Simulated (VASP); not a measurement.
Input of a VASP 6.6.1 run:

The input INCAR:

```
SYSTEM = AlP
PREC = Accurate
ENCUT = 520
EDIFF = 1E-7
ISMEAR = 0
SIGMA = 0.1
LREAL = .False.
LASPH = .True.
NELM = 80
ALGO = Fast
ISIF = 2
LWAVE = .False.
LCHARG = .False.
GGA = PE
NBANDS = 11
```

Contents of KPOINTS:

```
regular mesh
0
Gamma
  8 8 8
  0 0 0
```

File POSCAR:

```
AlP
3.8544
    0.000000000000      0.707113947696      0.707113947696
    0.707113947696      0.000000000000      0.707113947696
    0.707113947696      0.707113947696      0.000000000000
P Al
1 1
Direct
    0.7500000000      0.7500000000      0.7500000000
    0.0000000000      0.0000000000      0.0000000000
```

Potentials or basis: VASP PAW PBE potentials, release 54 (P, Al).

Command:

```bash
$ cat potpaw_PBE.54/P/POTCAR potpaw_PBE.54/Al/POTCAR > POTCAR
$ mpirun -np 1 vasp_std > vasp.out
```

(1) Estimate the band gap on the k mesh.

(2) What does it give for the pressure?

Results:

(1) 1.57 eV, indirect (least direct gap 3.35 eV).

(2) 2.6 GPa.

**Experimental background.**

From a printed reference work, data compilation, for a bulk crystal of AlP at 4.2 K: band gap 2.505 eV (indirect).

Measured gap of AlP: 2.505 eV (indirect; 4.2 K; a printed reference work, data compilation). This calculation gives 1.57 eV (-0.94 eV). The value is that of PBE on a finite k mesh, which can miss the band edges, without temperature or zero-point motion. Semilocal functionals fall short of measured gaps as a rule.

The PBE single point behind this (2 atoms in its input) took 14 s of wall time on one MPI rank of Intel Xeon Platinum 8488C (Sapphire Rapids). The host was shared with other jobs, which can slow a run.
